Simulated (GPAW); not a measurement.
# TiFe (Pm-3m) in GPAW: single point with PBE

Aim: the single point of TiFe with PBE.

Everything below comes from runs of GPAW 26.7.0. Logs are shortened: lines on timing, memory, paths and dates and some standing lists are left out, and cuts for length are marked. The log counts tension as positive stress, the text compression.

## (1) Starting point

The structure is cubic, space group Pm-3m (No. 221). Conventional cell: a = 2.976 Å, b = 2.976 Å, c = 2.976 Å, α = 90.00°, β = 90.00°, γ = 90.00°. Around Fe (site symmetry m-3m) lie 8 Ti at 2.58 Å. Ti (site symmetry m-3m) has 8 Fe at 2.58 Å as nearest neighbours.

## (2) Single point, PBE, collinear spin, ferromagnetic start

The input, run.py:

```python
from ase import Atoms
from ase.dft.bandgap import bandgap
from ase.io import write
from ase.units import GPa
from gpaw import GPAW, PW

atoms = Atoms(['Fe', 'Ti'],
              cell=[[2.976, 0.0, 0.0],
                    [0.0, 2.976, 0.0],
                    [0.0, 0.0, 2.976]],
              scaled_positions=[[0.0, 0.0, 0.0],
                                [0.5, 0.5, 0.5]],
              pbc=True)
atoms.set_initial_magnetic_moments([4.5, 2.5])

calc = GPAW(mode=PW(600),
            xc='PBE',
            kpts={'size': (9, 9, 9), 'gamma': True},
            occupations={'name': 'fermi-dirac', 'width': 0.05},
            nbands=22,
            convergence={'density': 1e-05, 'energy': 1e-05},
            maxiter=150,
            txt='gpaw.txt')
atoms.calc = calc
energy = atoms.get_potential_energy()
forces = atoms.get_forces()
stress = atoms.get_stress()
calc.write('gs.gpw')
write('result.traj', atoms)
print(f'Energy: {energy:.6f} eV')
print('Forces (eV/A):')
print(forces.round(4))
print('Stress (GPa):', (stress / GPa).round(3))
print('Moments:', calc.get_magnetic_moments().round(3))
print('Fermi level:', round(calc.get_fermi_level(), 4), 'eV')
print(f'Gap: {bandgap(calc)[0]:.4f} eV, direct: {bandgap(calc, direct=True)[0]:.4f} eV')
```

Potentials or basis: GPAW PAW data sets (gpaw-data 1.2.1), pw.

Started as:

```console
> OMP_NUM_THREADS=1 python run.py
```

gpaw.txt:

```text
__  _  _
 | _ |_)|_||  |
 |__||  | ||/\| - 26.7.0

Input parameters:
  mode=PW(ecut=600.0),
  convergence={'density': 1e-05, 'energy': 1e-05},
  kpts=MonkhorstPack(size=(9, 9, 9), gamma=True),
  maxiter=150,
  nbands=22,
  occupations=Occupations(name='fermi-dirac', width=0.05),
  xc=XC(name='PBE')

Diagonalizing LCAO Hamiltonian
Converting LCAO to pw mode
   .------.
  /|      |
 * |      |
 | | Ti   |
 | .------.
 |/      /
 Fe-----*

Atoms  # Å, Bohr magnetons
|   | symbol |        x |        y |        z |    initial magnetic moments |
|---|--------|----------|----------|----------|-----------------------------|
| 0 |     Fe | 0.000000 | 0.000000 | 0.000000 | ( 0.0000,  0.0000,  4.5000) |
| 1 |     Ti | 1.488000 | 1.488000 | 1.488000 | ( 0.0000,  0.0000,  2.5000) |

Unit cell  # Å
| periodic |        x |        y |        z |  lengths |    angles |
|----------|----------|----------|----------|----------|-----------|
|      yes | 2.976000 | 0.000000 | 0.000000 | 2.976000 | 90.000000 |
|      yes | 0.000000 | 2.976000 | 0.000000 | 2.976000 | 90.000000 |
|      yes | 0.000000 | 0.000000 | 2.976000 | 2.976000 | 90.000000 |

Number of symmetries: 48
Symmetry operations  # r_c * U_cc + t_c -> r_c
|    | kind |            matrix            |
|----|------|------------------------------|
|  0 |  E   |  1, 0, 0,  0, 1, 0,  0, 0, 1 |
|  1 |  σ   |  1, 0, 0,  0, 1, 0,  0, 0,-1 |
|  2 |  σ   |  1, 0, 0,  0, 0, 1,  0, 1, 0 |
|  3 |  C4  |  1, 0, 0,  0, 0, 1,  0,-1, 0 |
|  4 |  C4  |  1, 0, 0,  0, 0,-1,  0, 1, 0 |
|  5 |  σ   |  1, 0, 0,  0, 0,-1,  0,-1, 0 |
|  6 |  σ   |  1, 0, 0,  0,-1, 0,  0, 0, 1 |
|  7 |  C2  |  1, 0, 0,  0,-1, 0,  0, 0,-1 |
|  8 |  σ   |  0, 1, 0,  1, 0, 0,  0, 0, 1 |
|  9 |  C2  |  0, 1, 0,  1, 0, 0,  0, 0,-1 |
| 10 |  C3  |  0, 1, 0,  0, 0, 1,  1, 0, 0 |
| 11 |  S6  |  0, 1, 0,  0, 0, 1, -1, 0, 0 |
| 12 |  S6  |  0, 1, 0,  0, 0,-1,  1, 0, 0 |
| 13 |  C3  |  0, 1, 0,  0, 0,-1, -1, 0, 0 |
| 14 |  C4  |  0, 1, 0, -1, 0, 0,  0, 0, 1 |
| 15 |  S4  |  0, 1, 0, -1, 0, 0,  0, 0,-1 |
| 16 |  C3  |  0, 0, 1,  1, 0, 0,  0, 1, 0 |
| 17 |  S6  |  0, 0, 1,  1, 0, 0,  0,-1, 0 |
| 18 |  σ   |  0, 0, 1,  0, 1, 0,  1, 0, 0 |
| 19 |  C4  |  0, 0, 1,  0, 1, 0, -1, 0, 0 |
| 20 |  C2  |  0, 0, 1,  0,-1, 0,  1, 0, 0 |
| 21 |  S4  |  0, 0, 1,  0,-1, 0, -1, 0, 0 |
| 22 |  S6  |  0, 0, 1, -1, 0, 0,  0, 1, 0 |
| 23 |  C3  |  0, 0, 1, -1, 0, 0,  0,-1, 0 |
| 24 |  S6  |  0, 0,-1,  1, 0, 0,  0, 1, 0 |
| 25 |  C3  |  0, 0,-1,  1, 0, 0,  0,-1, 0 |
| 26 |  C4  |  0, 0,-1,  0, 1, 0,  1, 0, 0 |
| 27 |  σ   |  0, 0,-1,  0, 1, 0, -1, 0, 0 |
| 28 |  S4  |  0, 0,-1,  0,-1, 0,  1, 0, 0 |
| 29 |  C2  |  0, 0,-1,  0,-1, 0, -1, 0, 0 |
| 30 |  C3  |  0, 0,-1, -1, 0, 0,  0, 1, 0 |
| 31 |  S6  |  0, 0,-1, -1, 0, 0,  0,-1, 0 |
| 32 |  C4  |  0,-1, 0,  1, 0, 0,  0, 0, 1 |
| 33 |  S4  |  0,-1, 0,  1, 0, 0,  0, 0,-1 |
| 34 |  S6  |  0,-1, 0,  0, 0, 1,  1, 0, 0 |
| 35 |  C3  |  0,-1, 0,  0, 0, 1, -1, 0, 0 |
| 36 |  C3  |  0,-1, 0,  0, 0,-1,  1, 0, 0 |
| 37 |  S6  |  0,-1, 0,  0, 0,-1, -1, 0, 0 |
| 38 |  σ   |  0,-1, 0, -1, 0, 0,  0, 0, 1 |
| 39 |  C2  |  0,-1, 0, -1, 0, 0,  0, 0,-1 |
| 40 |  σ   | -1, 0, 0,  0, 1, 0,  0, 0, 1 |
| 41 |  C2  | -1, 0, 0,  0, 1, 0,  0, 0,-1 |
| 42 |  C2  | -1, 0, 0,  0, 0, 1,  0, 1, 0 |
| 43 |  S4  | -1, 0, 0,  0, 0, 1,  0,-1, 0 |
| 44 |  S4  | -1, 0, 0,  0, 0,-1,  0, 1, 0 |
| 45 |  C2  | -1, 0, 0,  0, 0,-1,  0,-1, 0 |
| 46 |  C2  | -1, 0, 0,  0,-1, 0,  0, 0, 1 |
| 47 |  i   | -1, 0, 0,  0,-1, 0,  0, 0,-1 |

BZ-sampling:
  Number of BZ points: 729
  Number of IBZ points: 35

  Monkhorst-Pack size: [9, 9, 9]
  Monkhorst-Pack shift: [0, 0, 0]

K-points  # in reciprocal-cell coordinates
|     |                                coordinates |     weight |
|-----|--------------------------------------------|------------|
|   0 | (  0.00000000,   0.00000000,   0.00000000) | 0.00137174 |
|   1 | (  0.11111111,   0.00000000,   0.00000000) | 0.00823045 |
|   2 | (  0.11111111,   0.11111111,   0.00000000) | 0.01646091 |
|   3 | (  0.11111111,   0.11111111,   0.11111111) | 0.01097394 |
|   4 | (  0.22222222,   0.00000000,   0.00000000) | 0.00823045 |
|   5 | (  0.22222222,   0.11111111,   0.00000000) | 0.03292181 |
|   6 | (  0.22222222,   0.11111111,   0.11111111) | 0.03292181 |
|   7 | (  0.22222222,   0.22222222,   0.00000000) | 0.01646091 |
|   8 | (  0.22222222,   0.22222222,   0.11111111) | 0.03292181 |
|   9 | (  0.22222222,   0.22222222,   0.22222222) | 0.01097394 |
| ... |                                            |            |
|  34 | (  0.44444444,   0.44444444,   0.44444444) | 0.01097394 |

Plane wave coefficients: 897
Cutoff: 600.0 eV

Spin-components: 2 (collinear spins)
Bands:           22
Projectors:      12
Spin-degeneracy: 1
Datatype:        complex128

Parallelization:
  kpt:    1
  domain: 1
  band:   1

Density:
  Valence electrons: 20.0
  Components: 2
  Grid points: [18 18 18]
  Charge: 0.0  # |e|

Potential:
  Grid points: [18 18 18]

species:
  Fe:
    name:    Iron
    Z:       26.0
    valence: 8
    core:    18
    charge:  0.0  # [|e|]
    compensation charges:
      type: gauss
      rc: 0.33  # [Å]
      lmax: 2
    cutoffs:
      filter: 2.06  # [Å]
      core: 2.67  # [Å]
    projectors
    | kind |    occ | energy [eV] | rcut [Å] |
    |------|--------|-------------|----------|
    |   4s |  2.000 |      -5.291 |    1.164 |
    |   4p |  0.000 |      -1.326 |    1.058 |
    |   3d |  6.000 |      -7.505 |    1.058 |
    |    s |        |      21.920 |    1.164 |
    |    p |        |      25.885 |    1.058 |
    |    d |        |      19.706 |    1.058 |

    Using partial waves for Fe as LCAO basis

  Ti:
    name:    Titanium
    Z:       22.0
    valence: 12
    core:    10
    charge:  0.0  # [|e|]
    compensation charges:
      type: gauss
      rc: 0.38  # [Å]
      lmax: 2
    cutoffs:
      filter: 2.23  # [Å]
      core: 1.02  # [Å]
    projectors
    | kind |    occ | energy [eV] | rcut [Å] |
    |------|--------|-------------|----------|
    |   3s |  2.000 |     -62.623 |    1.270 |
    |   4s |  2.000 |      -4.466 |    1.270 |
    |   3p |  6.000 |     -38.862 |    1.058 |
    |   4p |  0.000 |      -1.466 |    1.058 |
    |   3d |  2.000 |      -4.258 |    1.058 |
    |    d |        |      22.953 |    1.058 |

    Using partial waves for Ti as LCAO basis

Reference energy: -57843.468882  # eV

eigensolver:
  PPCG
  Converge bands: occupied
  niter=2

density mixing:
  MSR1-Mixer
  Pratt-step length: 0.05
  Maximum mixing coefficient: 0.75
  Old densities: 10
  SVD Regularization: 0.005
  Good broyden scale: 1.0
  Trust region scale: 1.0
  Backstep threshold: 4.0
  History deletion threshold: 6.0
  Fourier metric: weight=20.0, sigma=0.015

occupation numbers:
  Fermi-Dirac:
    width: 0.0500  # eV

poisson solver:
  ecut: 4800.0  # eV

xc functional:
  name: PBE with 2 nearest neighbor stencil

convergence criteria:
- Maximum integral of absolute [dens]ity change: 1e-05 electrons / valence electron
- Maximum [total energy] change in last 3 cyles: 1e-05 eV / valence electron
- Maximum integral of absolute [eigenst]ate change: 4e-08 eV^2 / valence electron
maximum number of iterations: 150

SCF iterations
|iter     | |      energy | eigst |  dens |  magmom |
|---------|-|-------------|-------|-------|---------|
|iter:   1| |  -22.147344 | -0.39 |       |  +6.9835|
|iter:   2| |  -16.605383 | -1.52 | -0.25 |  +6.6757|
|iter:   3| |  -14.961994 | -1.19 | -0.37 |  +5.6644|
|iter:   4| |  -15.408380 | -1.77 | -0.66 |  +5.0141|
|iter:   5| |  -16.045604 | -1.54 | -0.59 |  +2.9740|
|iter:   6| |  -16.465358 | -2.41 | -0.89 |  +0.8829|
|iter:   7| |  -16.413557 | -2.42 | -1.23 |  -0.5515|
|iter:   8| |  -16.461859 | -2.94 | -1.40 |  +0.2878|
|iter:   9| |  -16.507941 | -3.09 | -1.69 |  -0.2355|
|iter:  10| |  -16.533513 | -2.71 | -1.54 |  -0.1984|
|iter:  11| |  -16.526756 | -3.58 | -1.73 |  +0.1338|
|iter:  12| |  -16.537285 | -3.30 | -2.18 |  -0.0629|
|iter:  13| |  -16.537283 | -4.19 | -2.22 |  -0.0091|
|iter:  14| |  -16.537330c| -5.60 | -2.97 |  -0.0094|
|iter:  15| |  -16.537337c| -5.96 | -3.18 |  +0.0027|
|iter:  16| |  -16.537343c| -6.48 | -3.60 |  -0.0008|
|iter:  17| |  -16.537344c| -7.06 | -4.20 |  -0.0004|
|iter:  18| |  -16.537344c| -7.56c| -4.60 |  -0.0000|
|iter:  19| |  -16.537344c| -8.40c| -5.40c|  -0.0000|

Converged in 19 steps
Energy contributions relative to reference atoms: (reference = -57843.468882)

Energy contributions:
  Kinetic:           9.130475
  Coulomb:          -9.228974
  Zero:              0.145010
  External:          0.000000
  Xc:              -16.581292
  Entropy:          -0.005127
  Spinorbit:         0.000000
  ----------------------------
  Free energy:     -16.539908
  Extrapolated:    -16.537344

dipole moment: (-7.303412, -7.303412, -7.303412)  # |e|*Ang

Total magnetic moment: (0.000000, 0.000000, -0.000002)

Local magnetic moments
|        x |        y |         z |
|----------|----------|-----------|
| 0.000000 | 0.000000 | -0.000001 |  # Fe   0
| 0.000000 | 0.000000 |  0.000007 |  # Ti   1

Fermi level: 10.152
Eigenvalues  # (at kpt = [0.000, 0.000, 0.000])
| band index |      eig [eV] | occ [0-1] |      eig [eV] | occ [0-1] |
|------------|---------------|-----------|---------------|-----------|
|          0 |       -46.703 |     1.000 |       -46.703 |     1.000 |
|        ... |               |           |               |           |
|          2 |       -22.821 |     1.000 |       -22.821 |     1.000 |
|          3 |       -22.821 |     1.000 |       -22.821 |     1.000 |
|          4 |         2.792 |     1.000 |         2.792 |     1.000 |
|          5 |         6.590 |     1.000 |         6.590 |     1.000 |
|          6 |         6.590 |     1.000 |         6.590 |     1.000 |
|          7 |         9.232 |     1.000 |         9.232 |     1.000 |
|          8 |         9.232 |     1.000 |         9.232 |     1.000 |
|          9 |         9.232 |     1.000 |         9.232 |     1.000 |
|         10 |        11.458 |     0.000 |        11.458 |     0.000 |
|         11 |        11.458 |     0.000 |        11.458 |     0.000 |
|         12 |        13.303 |     0.000 |        13.303 |     0.000 |
|         13 |        13.303 |     0.000 |        13.303 |     0.000 |
|         14 |        13.303 |     0.000 |        13.303 |     0.000 |
|         15 |        19.620 |     0.000 |        19.620 |     0.000 |
|         16 |        19.620 |     0.000 |        19.620 |     0.000 |
|         17 |        19.620 |     0.000 |        19.620 |     0.000 |
|        ... |               |           |               |           |
|         21 |        36.495 |     0.000 |        36.495 |     0.000 |

No gap
No difference between direct/indirect transitions

Forces  # eV/Ang
|        x |        y |        z |
|----------|----------|----------|
| -0.00000 | -0.00000 | -0.00000 |  # Fe   0
|  0.00000 |  0.00000 |  0.00000 |  # Ti   1

Stress tensor  # eV/Ang^3
|        x |        y |        z |
|----------|----------|----------|
| 0.021796 | 0.000000 | 0.000000 |
| 0.000000 | 0.021796 | 0.000000 |
| 0.000000 | 0.000000 | 0.021796 |

# Writing to gs.gpw (mode='')
```

It took 45 s on 1 thread of Arm Neoverse V2, shared host; peak memory 0.16 GiB.

What came out:

```yaml
Free_energy: -16.5399 eV
Pressure: -3.5 GPa
Band_gap_on_the_k_mesh: none (metal or under the smearing width)
Net_moment: 0.00 μB per cell
```

Caveat: the starting moments collapsed, and a magnetic state may lie lower.
